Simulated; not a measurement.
The system is RbH.

```xyz
2
Lattice="0.0000 3.0185 3.0185 3.0185 0.0000 3.0185 3.0185 3.0185 0.0000" Properties=species:S:1:pos:R:3 pbc="T T T"
Rb    0.0000    0.0000    0.0000
H     3.0185    3.0185    3.0185
```

Program: an electronic-structure code. Alike in all runs: task band structure; potentials or basis all-electron LAPW, scalar-relativistic; no spin polarisation; cell as given; k mesh 8 × 8 × 8; smearing fermi-dirac 0.05 eV; basis error allowed 0.001 eV/atom.

**Question.** Order these runs on this cell by their band gap on the k mesh, lowest first.
A. level LDA; cutoff (eV) 108
B. level PBE; cutoff (eV) 109
C. level r2SCAN; cutoff (eV) 109
D. level PBEsol; cutoff (eV) 108

**Answer.** A (2.53 eV), D (2.73 eV), B (2.92 eV), C (3.33 eV).

Cost: 4 timed runs behind this (inputs of 2 atoms) took 3.3 to 4.7 s of wall time each, on one thread of Arm Neoverse V1. The hosts were shared, so the times are rough. The program was a development build.
